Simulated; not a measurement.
## Pd: equation of state with RPBE

The system is Pd.

```xyz
1
Lattice="0.0000 1.9465 1.9465 1.9465 0.0000 1.9465 1.9465 1.9465 0.0000" Properties=species:S:1:pos:R:3 pbc="T T T"
Pd    0.0000    0.0000    0.0000
```

```
Program             : unnamed code
Task                : equation of state
Functional          : RPBE
Potentials or basis : built-in PAW
Cutoff              : 420 eV
Density cutoff      : 1680 eV
k mesh              : 12 × 12 × 12
Occupations         : fermi-dirac, width 0.05 eV
Spin                : no spin polarisation
```

```json
{
 "Equilibrium volume": "15.75 Å³/atom (rough: see the caveat)",
 "Bulk modulus": "149 GPa (rough)"
}
```

Energy against volume, from the lowest point:
```tsv
volume (Å³/atom)	energy (meV/atom)
13.865	137.65
14.160	93.50
14.455	59.22
14.750	33.66
15.045	15.84
15.340	4.88
15.635	0.00
```

All runs of the series together: 3.3 s on 2 threads of Intel(R) Xeon(R) Platinum 8488C (Sapphire Rapids), on a shared host.

Caveat: the potentials were made for another functional, which shifts forces and pressure; the minimum lies near or beyond the end of the volumes run.
